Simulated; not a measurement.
BaGaSi under strain

The calculation used DFT PBEsol, scalar-relativistic, plane waves, PAW. (420 eV cutoff, 12×12×8 k-mesh, Gaussian smearing of 0.10 eV, no spin polarisation)

The relaxed crystal:

```yaml
crystal:
  lattice:
    - [4.21196, 0.00000, 0.00000]
    - [-2.10598, 3.64766, 0.00000]
    - [0.00000, 0.00000, 5.04322]
  atoms:
    - { symbol: Ba, position: [0.00000, 0.00000, 0.00000] }
    - { symbol: Ga, position: [0.33333, 0.66667, 0.50000] }
    - { symbol: Si, position: [0.66667, 0.33333, 0.50000] }
```

Deformation: c alone is stretched, the rest of the cell is held and the atoms relax, all within the symmetry that the strain leaves. Energies are extrapolated to zero smearing. Stress is positive in compression, on the Cartesian axes of the cell above.

Strains computed: -6.0, -4.0, -2.0, +2.0, +4.0, +6.0 %.

(1) At which strain does the energy stand 3.0 meV/atom over the relaxed crystal with σxx = 0.54, σyy = 0.54, σzz = 1.85 GPa?

## Answers

(1) -2.0 %.

Time and hardware: 7 of the runs behind this (PBEsol single point; inputs of 3 atoms) needed 14 to 16 s of wall time each (median 15 s), on one thread (processor not recorded). The program was a development build.
